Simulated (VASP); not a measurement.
# Cu2O (Cuprite) (Pn-3m) in VASP: a series of runs, part 2 of 2

VASP 6.6.1. Earlier steps stand in the parts before.

## (4) Relaxation of cell and atoms, PBE

File INCAR:

```
SYSTEM = Cu2O
ALGO = Fast ; EDIFF = 1E-7
EDIFFG = -0.01 ; ENCUT = 580
GGA = PE ; IBRION = 2
ISIF = 3 ; ISMEAR = -1
LASPH = .True. ; LCHARG = .False.
LREAL = .False. ; LWAVE = .False.
NELM = 100 ; NSW = 60
PREC = Accurate ; SIGMA = 0.05
```

File KPOINTS:

```
k-points
0
Gamma
  6 6 6
  0 0 0
```

File POSCAR:

```
Cu2O
1.0
    4.2600000000      0.0000000000      0.0000000000
    0.0000000000      4.2600000000      0.0000000000
    0.0000000000      0.0000000000      4.2600000000
Cu O
4 2
Direct
    0.7500000000      0.2500000000      0.7500000000
    0.7500000000      0.7500000000      0.2500000000
    0.2500000000      0.7500000000      0.7500000000
    0.2500000000      0.2500000000      0.2500000000
    0.5000000000      0.5000000000      0.5000000000
    0.0000000000      0.0000000000      0.0000000000
```

Potentials or basis: VASP PAW PBE potentials, release 64 (Cu, O).

Started as:

```bash
> cat potpaw_PBE.64/Cu/POTCAR potpaw_PBE.64/O/POTCAR > POTCAR
> mpirun -np 1 vasp_std > vasp.out
```

OUTCAR:

```text
SYSTEM = Cu2O
   EDIFF = 1E-7
   EDIFFG = -0.01
   ENCUT = 580
   GGA = PE
   IBRION = 2
   ISIF = 3
   ISMEAR = -1
   LASPH = .True.
   LREAL = .False.
   NELM = 100
   NSW = 60
   PREC = Accurate

 ion  position               nearest neighbor table
   1  0.750  0.250  0.750-   5 1.84   6 1.84
   2  0.750  0.750  0.250-   5 1.84   6 1.84
   3  0.250  0.750  0.750-   5 1.84   6 1.84
   4  0.250  0.250  0.250-   5 1.84   6 1.84
   5  0.500  0.500  0.500-   1 1.84   2 1.84   3 1.84   4 1.84
   6  0.000  0.000  0.000-   1 1.84   2 1.84   3 1.84   4 1.84

  LATTYP: Found a simple cubic cell.
 ALAT       =     4.2600000000

  Lattice vectors:

 A1 = (   4.2600000000,   0.0000000000,   0.0000000000)
 A2 = (   0.0000000000,   4.2600000000,   0.0000000000)
 A3 = (   0.0000000000,   0.0000000000,   4.2600000000)

Analysis of symmetry for initial positions (statically):
=====================================================================
 Subroutine PRICEL returns:
 Original cell was already a primitive cell.

 Routine SETGRP: Setting up the symmetry group for a
 simple cubic supercell.

 Subroutine GETGRP returns: Found 48 space group operations
 (whereof 24 operations were pure point group operations)
 out of a pool of 48 trial point group operations.

The static configuration has the point symmetry T_d .
 The point group associated with its full space group is O_h .

[... 152 lines left out ...]
 maximum number of plane-waves:      2470
 NGX is ok and might be reduce to    36
   NGX = 17   NGY = 17   NGZ = 17

--------------------------------------- Ionic step        1  -------------------------------------------

 number of electron      55.9999977 magnetization

 Free energy of the ion-electron system (eV)
  ---------------------------------------------------
  ext. energy  EPLUGINS =         0.00000000
  ---------------------------------------------------
  free energy    TOTEN  =       -27.25720853 eV

  energy without entropy =      -27.25712700  energy(sigma->0) =      -27.25716777

 E-fermi :   5.0922     XC(G=0): -11.0457

 val. band max:        4.7744108745   @ k =   0.0000   0.0000   0.0000
 cond. band min:       5.3131522312   @ k =   0.0000   0.0000   0.0000
 fundamental gap:      0.5387413567
 Fermi energy:         5.0922265241

 k-point     1 :       0.0000    0.0000    0.0000
  band No.  band energies     occupation
      1     -15.3860      2.00000
      2     -14.6481      2.00000
      3      -2.4734      2.00000
      4      -2.4734      2.00000
      5      -2.4734      2.00000
      6      -0.0896      2.00000
[... 788 lines left out ...]
--------------------------------------- Ionic step        3  -------------------------------------------

 number of electron      55.9999965 magnetization

 Free energy of the ion-electron system (eV)
  ---------------------------------------------------
  ext. energy  EPLUGINS =         0.00000000
  ---------------------------------------------------
  free energy    TOTEN  =       -27.28950101 eV

  energy without entropy =      -27.28934543  energy(sigma->0) =      -27.28942322

 E-fermi :   4.6847     XC(G=0): -10.8649

 val. band max:        4.4017241658   @ k =   0.0000   0.0000   0.0000
 cond. band min:       4.8674888734   @ k =   0.0000   0.0000   0.0000
 fundamental gap:      0.4657647076
 Fermi energy:         4.6847376022

 k-point     1 :       0.0000    0.0000    0.0000
  band No.  band energies     occupation
      1     -15.4840      2.00000
      2     -14.8089      2.00000
      3      -2.5598      2.00000
      4      -2.5598      2.00000
      5      -2.5598      2.00000
      6      -0.2528      2.00000
[... 742 lines left out ...]
  FREE ENERGIE OF THE ION-ELECTRON SYSTEM (eV)
  ---------------------------------------------------
  free  energy   TOTEN  =       -27.2895010050 eV

  energy  without entropy=      -27.2893454331  energy(sigma->0) =      -27.28942322

 reached required accuracy - stopping structural energy minimisation
```

OSZICAR:

```text
N       E                     dE             d eps       ncg     rms          rms(c)
DAV:   1     0.550811166988E+03    0.55081E+03   -0.27527E+04  1320   0.291E+03
DAV:   2     0.661829012857E+02   -0.48463E+03   -0.47321E+03  1321   0.508E+02
[... 40 lines left out ...]
RMM:   7    -0.272896642535E+02   -0.28509E-03   -0.29328E-03  1664   0.342E-01    0.855E-02
RMM:   8    -0.272895797146E+02    0.84539E-04   -0.24491E-04  1618   0.901E-02    0.655E-02
RMM:   9    -0.272894984469E+02    0.81268E-04   -0.28144E-04  1480   0.175E-01    0.933E-03
RMM:  10    -0.272895005955E+02   -0.21486E-05   -0.56447E-05  1528   0.486E-02    0.603E-03
RMM:  11    -0.272895007382E+02   -0.14274E-06   -0.66790E-06  1364   0.294E-02    0.377E-03
RMM:  12    -0.272895010658E+02   -0.32753E-06   -0.43166E-06  1509   0.127E-02    0.152E-03
RMM:  13    -0.272895010050E+02    0.60731E-07   -0.37487E-07   929   0.735E-03
   3 F= -.27289501E+02 E0= -.27289423E+02  d E =-.322925E-01
```

CONTCAR:

```text
Cu2O
   1.00000000000000
     4.3080645154764046   -0.0000000000000000   -0.0000000000000000
     0.0000000000000000    4.3080645154764046   -0.0000000000000000
    -0.0000000000000000    0.0000000000000000    4.3080645154764046
  Cu              O
     4     2
Direct
     0.7500000000000000    0.2500000000000000    0.7500000000000000
     0.7500000000000000    0.7500000000000000    0.2500000000000000
     0.2500000000000000    0.7500000000000000    0.7500000000000000
     0.2500000000000000    0.2500000000000000    0.2500000000000000
     0.5000000000000000    0.5000000000000000    0.5000000000000000
     0.0000000000000000    0.0000000000000000    0.0000000000000000

  0.00000000E+00  0.00000000E+00  0.00000000E+00
  0.00000000E+00  0.00000000E+00  0.00000000E+00
  0.00000000E+00  0.00000000E+00  0.00000000E+00
  0.00000000E+00  0.00000000E+00  0.00000000E+00
  0.00000000E+00  0.00000000E+00  0.00000000E+00
  0.00000000E+00  0.00000000E+00  0.00000000E+00
```

It took 81 s on 1 thread of Intel Xeon 6975P-C (Granite Rapids), shared host; peak memory 0.22 GiB.

Results:

```
Free energy                            : -27.2895 eV
Relaxed volume                         : 13.33 Å³/atom
Relaxed cell                           : a = 4.308 Å, b = 4.308 Å, c = 4.308 Å, α = 90.00°, β = 90.00°, γ = 90.00°
Space group after relaxing (to 0.05 Å) : Pn-3m (No. 224)
Energy gained by relaxing              : 5.4 meV/atom
Ionic steps                            : 3
Pressure after relaxing                : 0.0 GPa
Band gap on the k mesh                 : 0.47 eV, direct
```

The path:
```csv
step,energy change (eV),largest force (eV/Å),pressure (GPa),volume (Å³)
1,0.0000,0.0000,4.04,77.31
2,-0.0278,0.0000,-1.41,81.00
3,-0.0323,0.0000,0.03,79.96
```

Final structure:
```yaml
crystal:
  lattice:
    - [4.30806, 0.00000, 0.00000]
    - [0.00000, 4.30806, 0.00000]
    - [0.00000, 0.00000, 4.30806]
  atoms:
    - { symbol: Cu, position: [0.75000, 0.25000, 0.75000] }
    - { symbol: Cu, position: [0.75000, 0.75000, 0.25000] }
    - { symbol: Cu, position: [0.25000, 0.75000, 0.75000] }
    - { symbol: Cu, position: [0.25000, 0.25000, 0.25000] }
    - { symbol: O, position: [0.50000, 0.50000, 0.50000] }
    - { symbol: O, position: [0.00000, 0.00000, 0.00000] }
```

A k mesh can miss the band edges. Zero-point motion and thermal expansion aren't in these numbers.

## (5) Relaxation of cell and atoms, PBE

File INCAR:

```
SYSTEM = Cu2O
ALGO = Normal
EDIFF = 1E-6
EDIFFG = -0.01
ENCUT = 600
GGA = PE
IBRION = 2
ISIF = 3
ISMEAR = -1
LASPH = .TRUE.
LCHARG = .FALSE.
LREAL = .FALSE.
LWAVE = .FALSE.
NELM = 60
NSW = 40
PREC = Accurate
SIGMA = 0.05
```

File KPOINTS:

```
k-points
0
G
  6 6 6
  0 0 0
```

POSCAR is that of step 4.

Potentials or basis: VASP PAW PBE potentials, release 64 (Cu_pv, O).

Started as:

```bash
> cat potpaw_PBE.64/Cu_pv/POTCAR potpaw_PBE.64/O/POTCAR > POTCAR
> mpirun -np 1 vasp_std > vasp.out
```

OUTCAR:

```text
SYSTEM = Cu2O
   EDIFF = 1E-6
   EDIFFG = -0.01
   ENCUT = 600
   GGA = PE
   IBRION = 2
   ISIF = 3
   ISMEAR = -1
   LASPH = .TRUE.
   LREAL = .FALSE.
   NELM = 60
   NSW = 40
   PREC = Accurate

 ion  position               nearest neighbor table
   1  0.750  0.250  0.750-   5 1.84   6 1.84
   2  0.750  0.750  0.250-   5 1.84   6 1.84
   3  0.250  0.750  0.750-   5 1.84   6 1.84
   4  0.250  0.250  0.250-   5 1.84   6 1.84
   5  0.500  0.500  0.500-   1 1.84   2 1.84   3 1.84   4 1.84
   6  0.000  0.000  0.000-   1 1.84   2 1.84   3 1.84   4 1.84

  LATTYP: Found a simple cubic cell.
 ALAT       =     4.2600000000

  Lattice vectors:

 A1 = (   4.2600000000,   0.0000000000,   0.0000000000)
 A2 = (   0.0000000000,   4.2600000000,   0.0000000000)
 A3 = (   0.0000000000,   0.0000000000,   4.2600000000)

Analysis of symmetry for initial positions (statically):
=====================================================================
 Subroutine PRICEL returns:
 Original cell was already a primitive cell.

 Routine SETGRP: Setting up the symmetry group for a
 simple cubic supercell.

 Subroutine GETGRP returns: Found 48 space group operations
 (whereof 24 operations were pure point group operations)
 out of a pool of 48 trial point group operations.
[... 160 lines left out ...]

 number of electron      80.0000026 magnetization

 Free energy of the ion-electron system (eV)
  ---------------------------------------------------
  ext. energy  EPLUGINS =         0.00000000
  ---------------------------------------------------
  free energy    TOTEN  =       -27.35110201 eV

  energy without entropy =      -27.35102165  energy(sigma->0) =      -27.35106183

------------------------ aborting loop because EDIFF is reached ----------------------------------------

  FORCE on cell =-STRESS in cart. coord.  units (eV):
  Direction    XX          YY          ZZ          XY          YZ          ZX
  --------------------------------------------------------------------------------------
  -------------------------------------------------------------------------------------
  Total        1.2649711      1.2649711      1.2649711     -0.0000000      0.0000000      0.0000000
  in kB       26.2157558     26.2157558     26.2157558     -0.0000000      0.0000000      0.0000000
  external PRESSURE =      26.2157558 kB  Pullay stress =       0.0000000 kB
[... 67 lines left out ...]
--------------------------------------- Ionic step        3  -------------------------------------------

 number of electron      79.9999884 magnetization

 Free energy of the ion-electron system (eV)
  ---------------------------------------------------
  ext. energy  EPLUGINS =         0.00000000
  ---------------------------------------------------
  free energy    TOTEN  =       -27.36415450 eV

  energy without entropy =      -27.36403393  energy(sigma->0) =      -27.36409421

 E-fermi :   4.4388     XC(G=0): -11.1818

 val. band max:        4.1420302407   @ k =   0.0000   0.0000   0.0000
 cond. band min:       4.6369541036   @ k =   0.0000   0.0000   0.0000
 fundamental gap:      0.4949238629
 Fermi energy:         4.4388280679

 k-point     1 :       0.0000    0.0000    0.0000
  band No.  band energies     occupation
      1     -65.4196      2.00000
      2     -65.4065      2.00000
      3     -65.4065      2.00000
      4     -65.4065      2.00000
      5     -65.2123      2.00000
      6     -65.2123      2.00000
[... 1042 lines left out ...]
  FREE ENERGIE OF THE ION-ELECTRON SYSTEM (eV)
  ---------------------------------------------------
  free  energy   TOTEN  =       -27.3641545007 eV

  energy  without entropy=      -27.3640339282  energy(sigma->0) =      -27.36409421

 reached required accuracy - stopping structural energy minimisation
```

Run time: 86 s. Hardware: 1 thread of Intel Xeon 6975P-C (Granite Rapids), shared host; peak memory 0.24 GiB.

Results:

- Free energy: -27.3642 eV
- Relaxed volume: 13.16 Å³/atom
- Relaxed cell: a = 4.290 Å, b = 4.290 Å, c = 4.290 Å, α = 90.00°, β = 90.00°, γ = 90.00°
- Space group after relaxing (to 0.05 Å): Pn-3m (No. 224)
- Energy gained by relaxing: 2.2 meV/atom
- Ionic steps: 3
- Pressure after relaxing: 0.0 GPa
- Band gap on the k mesh: 0.49 eV, direct

The path:
```
step  energy change (eV)  largest force (eV/Å)  pressure (GPa)  volume (Å³)
   1              0.0000                0.0000            2.62        77.31
   2             -0.0103                0.0000           -1.04        79.69
   3             -0.0131                0.0000            0.04        78.93
```

Final structure:
```
CELL_PARAMETERS angstrom
4.28966 0.00000 0.00000
0.00000 4.28966 0.00000
0.00000 0.00000 4.28966
ATOMIC_POSITIONS crystal
Cu 0.75000 0.25000 0.75000
Cu 0.75000 0.75000 0.25000
Cu 0.25000 0.75000 0.75000
Cu 0.25000 0.25000 0.25000
O 0.50000 0.50000 0.50000
O 0.00000 0.00000 0.00000
```

Levels at points of the mesh, in eV from the valence-band top:
```
           k point  band 36  band 37  band 38  band 39  band 40  band 41  band 42  band 43  band 44  band 45
(0.00, 0.00, 0.00)    -1.52    -1.52     0.00     0.00     0.00     0.49     1.29     1.29     7.80     7.80
(0.50, 0.00, 0.00)    -1.63    -1.16    -1.16    -0.38    -0.38     2.21     2.21     4.22     4.22     7.29
(0.50, 0.50, 0.00)    -1.43    -1.17    -1.17    -0.64    -0.64     1.90     1.90     3.80     3.80     6.73
(0.50, 0.50, 0.50)    -1.58    -0.96    -0.55    -0.55    -0.55     2.46     2.46     2.46     4.80     4.80
```

A k mesh can miss the band edges. PBE usually gives volumes a little too large and moduli too small.

## (6) For comparison

An earlier run on the cell as given: functional PBE; potentials or basis VASP PAW PBE potentials, release 64 (Cu, O); cutoff 520 eV; k mesh 6 × 6 × 6; occupations fermi-dirac, width 0.05 eV; no spin polarisation.

* Pressure: 4.0 GPa
* Band gap on the k mesh: 0.54 eV, direct

## (7) The runs side by side

| task | level | potentials or basis | cell | cutoff (eV) | smearing | gap on the mesh (eV) | pressure (GPa) | relaxed volume (Å³/atom) |
| --- | --- | --- | --- | --- | --- | --- | --- | --- |
| relaxation of cell and atoms | RPBE | VASP PAW PBE potentials, release 64 (Cu, O) | relaxed | 600 | fermi-dirac 0.05 eV | 0.40 | 0.0 | 13.85 |
| single point | PBE | VASP PAW PBE potentials, release 64 (Cu, O) | as given | 520 | gaussian 0.015 eV | 0.54 | 4.0 | - |
| relaxation of cell and atoms | PBE | VASP PAW PBE potentials, release 64 (Cu, O) | relaxed | 580 | fermi-dirac 0.05 eV | 0.47 | 0.0 | 13.33 |
| relaxation of cell and atoms | PBE | VASP PAW PBE potentials, release 64 (Cu_pv, O) | relaxed | 600 | fermi-dirac 0.05 eV | 0.49 | 0.0 | 13.16 |
| single point | PBE | VASP PAW PBE potentials, release 64 (Cu, O) | as given | 520 | fermi-dirac 0.05 eV | 0.54 | 4.0 | - |

Alike in all rows: no spin polarisation; k mesh 6 × 6 × 6.

Caveats: the PAW data sets were made with another functional, which shifts forces and pressure a little (some runs).

Total energies depend on the potentials used, so only differences within one code and one set of settings carry meaning.

## (8) Comparison with measurements

Step 3. Measured gap of Cu2O: 2.17 eV (direct; quoted in “Importance of surface oxygen vacancies for ultrafast hot carrier relaxation and transport in Cu2O”, 2021, arxiv:2103.03167). This calculation gives 0.54 eV (-1.63 eV). So large a miss can be the level of theory's own, or it may mean another phase, state or a wrong row. The value is that of PBE on a finite k mesh, which can miss the band edges, without temperature or zero-point motion. Semilocal functionals fall short of measured gaps as a rule.
